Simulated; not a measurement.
Lattice dynamics at Γ of CaHCl (P4/nmm)

Perturbation theory with PBEsol in a plane-wave code on the PBEsol cell, ground state and force constants on a 6×6×4 mesh. Calculated for a static, non-magnetic cell.

Space group P4/nmm (No. 129), tetragonal; conventional cell a = 3.775 Å, c = 6.754 Å, 16.04 Å³ an atom. Around Ca lie 4 H at 2.30 Å and 5 Cl at 2.87–3.10 Å; around H lie 4 Ca at 2.30 Å and 4 Cl at 3.01 Å; around Cl lie 5 Ca at 2.87–3.10 Å and 4 H at 3.01 Å.

```xyz
6
Lattice="3.7747 0.0000 0.0000 0.0000 3.7747 0.0000 0.0000 0.0000 6.7537" Properties=species:S:1:pos:R:3 pbc="T T T"
Ca    0.0000    1.8874    5.4456
Ca    1.8874    0.0000    1.3081
H     1.8874    1.8874    0.0000
H     0.0000    0.0000    0.0000
Cl    1.8874    0.0000    4.4033
Cl    0.0000    1.8874    2.3504
```

Optical modes without the longitudinal term:
```
ω (cm⁻¹)  degeneracy  IR intensity, summed over the level ((D/Å)²/amu)
     139           2                                              0.00
     147           1                                              6.52
     159           1                                              0.00
     172           2                                             10.68
     205           2                                              0.00
     242           1                                              0.00
     830           2                                             82.77
     934           1                                              0.00
     951           2                                              0.00
    1022           1                                             36.55
```

The zone-centre optical frequencies run from 139 to 1022 cm⁻¹, none imaginary (the rest of the zone wasn't tested). With the long-range field the highest mode reaches 1120 cm⁻¹. Of the real levels 4 are infrared active, the strongest at 830 cm⁻¹.

The electronic dielectric tensor ε∞ is 3.99 in all directions. With the ions relaxed, ε⁰ is 9.3 along x and y, 11.5 along z. Born charges, averaged over directions: Ca +2.22, H -0.91, Cl -1.32 e.

For comparison, on the r2SCAN cell the mean ε∞ is 3.55 with r2SCAN (ground state on 6×6×4; least gap 4.25 eV), 3.80 with PBE (ground state on 6×6×4; least gap 3.79 eV).

Time and hardware: 8 timed runs behind this took 3.1 to 60 s of wall time each (median 23 s), on 2 threads of AMD EPYC 7R13 (Zen 3). Among them: PBE band structure (6 atoms), 3.1 s; r2SCAN single point (6 atoms), 4.7 s; PBE relaxation (6 atoms), 14 s; PBEsol relaxation (6 atoms), 16 s; r2SCAN relaxation (6 atoms), 31 s; PBEsol phonon run, 57 s. Launch command: `dft run input.yaml --threads 2 --pin off --max-ram 29491MiB --backend cpu --events-out ev --progress --plain --runs-dir out`. This isn't a like-for-like benchmark. The hosts were shared with other jobs. The program was a development build.
